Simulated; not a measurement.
**EuZn2Sb2: what a change of scf.occupations.method, scf.occupations.width does**

Computed with a plane-wave PAW code (scalar-relativistic, PAW set soft_2): PBE, collinear spin, 420 eV cutoff, k-mesh 3×3×3. These are the settings of the reference run.

Cell:

```
cell
1.0
     0.0000    0.0000    7.4610
    -4.5547    7.8890    0.0000
    -4.5547   -7.8890    0.0000
Eu Sb Zn
4 8 8
Direct
  0.0000 0.0000 0.5000
  0.0000 0.5000 0.5000
  0.0000 0.0000 0.0000
  0.0000 0.5000 0.0000
  0.7363 0.8333 0.1667
  0.7363 0.3333 0.1667
  0.7363 0.8333 0.6667
  0.7363 0.3333 0.6667
  0.2637 0.1667 0.3333
  0.2637 0.6667 0.3333
  0.2637 0.1667 0.8333
  0.2637 0.6667 0.8333
  0.3600 0.8333 0.1667
  0.3600 0.3333 0.1667
  0.3600 0.8333 0.6667
  0.3600 0.3333 0.6667
  0.6400 0.1667 0.3333
  0.6400 0.6667 0.3333
  0.6400 0.1667 0.8333
  0.6400 0.6667 0.8333
```

The reference run of this cell is solved again as a single point with these keys changed:

| key | reference run | changed run |
| --- | --- | --- |
| scf.occupations.method | gaussian | cold |
| scf.occupations.width | 0.05 | 0.2 |

Q: How does the changed run end?

A: 

```
                                    quantity  reference run  changed run
energy, changed less reference (meV an atom)              0          8.2
                              pressure (GPa)            0.1          0.0
                        largest force (eV/Å)           0.00         0.01
                        gap on the mesh (eV)           0.00         0.00
                     moment of the cell (μB)          27.74        27.74
```

The energy moves by 8.2 meV an atom (0.16 eV for the cell). It took 34 iterations.

Caveats: the reference run: 4f shell without a U, which puts 4f levels too near the Fermi level; the reference run: open f or d shells may hold a state above the lowest; a single point, atoms not relaxed again.

Run times: 3 timed runs behind this (inputs of 5 to 20 atoms) needed 9.8 to 14 s of wall time each, on 8 threads of AMD EPYC 9R45 (Zen 5). Among them: PBE cell relaxation (5 atoms), 9.8 s; PBE single point (20 atoms), 11 s. Launch command: `dft run input.yaml --threads 8 --pin off --max-ram 14336MiB --backend cpu --events-out ev --progress --plain --runs-dir out`. This isn't a like-for-like benchmark. The hosts were shared, and the program was a development build.
